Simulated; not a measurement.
Li$_{3}$Sb: the gap against volume

Li$_{3}$Sb, Fm-3m, a = 6.381 Å. The structure is a COD entry; whether it is the stable form wasn't checked. The program: LDA, PAW, 420 eV, Γ-centred 8×8×8 mesh on 4 atoms, Gaussian smearing 0.02 eV; no spin polarisation. Symmetry fixes shape and atoms, so the cell is only scaled; x = ln(V/V0) with V0 = 16.237 Å³/atom. The gap is read at the mesh points alone.

```
      x gap y (eV)
-0.1278       0.858
-0.0943       0.836
-0.0619       0.816
-0.0305       0.798
 0.0000       0.780
 0.0296       0.764
 0.0583       0.748
 0.0953           ?
```

Q: Fit a straight line to the other rows, give the volume deformation potential of the gap and its pressure coefficient, and predict the missing gap. B0 = 37.0 GPa.

A: Means x = -0.03237, y = 0.80000; Σ(Δx)² = 0.02693, ΣΔxΔy = -0.01583; the slope is their ratio. y = 0.7810 − 0.5880 x. The slope is the deformation potential a = dE_g/d ln V = -0.59 eV, and dE_g/dP = −a/B0 = 15.9 meV/GPa. At x = 0.0953 the fit asked for gives 0.725 eV. The run gave 0.729 eV, so the fit is 0.004 eV too low, a small miss on the scale of the series.

Spin-orbit coupling is left out, which matters for the bands of heavy elements. Semilocal functionals give gaps under the measured ones; changes of the gap mostly carry over better.

Wall-clock times with 4 atoms in the input, where recorded: LDA single point (7 runs), 5.3 to 8.5 s each; LDA cell relaxation, 16 s. They ran on one thread of AMD EPYC (Zen 3) or Intel Xeon at 2.5 GHz (Skylake/Cascade Lake). The times give a sense of scale, and aren't a controlled comparison. The hosts were shared with other jobs. The program was a development build.
